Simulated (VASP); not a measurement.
Runs of VASP 6.6.1 on BW2. The structure is tetragonal, space group I4/mcm (No. 140). The conventional cell has a = 5.568 Å, b = 5.568 Å, c = 4.744 Å, α = 90.00°, β = 90.00°, γ = 90.00°. W (site symmetry m2m) is surrounded by 4 B at 2.38 Å and 3 W at 2.66 to 2.69 Å. B (site symmetry 422) is surrounded by 2 B at 2.37 Å and 8 W at 2.38 Å. 

```csv
level,further INCAR settings,pressure (GPa),largest force (eV/Å)
PW91,ALGO = Fast; EDIFF = 1e-06,(b),0.14
AM05,ALGO = Fast; EDIFF = 1e-06,-4.6,(c)
RPBE,ALGO = Fast; EDIFF = 1e-06,9.3,0.16
PBE,ALGO = Fast; EDIFF = 1e-06,(a),0.15
```

Alike in all rows: task band structure; potentials or basis VASP PAW PBE potentials, release 64 (W_sv, B); no spin polarisation; cell as given; k mesh 5 × 5 × 5; cutoff (eV) 520; smearing fermi-dirac 0.05 eV.

Problem. Fill in the values left out.

Solution. (a) 5.4; (b) 7.2; (c) 0.17.

Caveats: the PAW data sets were made with another functional, which shifts forces and pressure a little (some runs).

Cost: 4 timed runs behind this (inputs of 6 atoms) took 3.4 to 6.4 min of wall time each, on one MPI rank of Intel Xeon Platinum 8488C (Sapphire Rapids). The hosts were shared, so the times are rough.
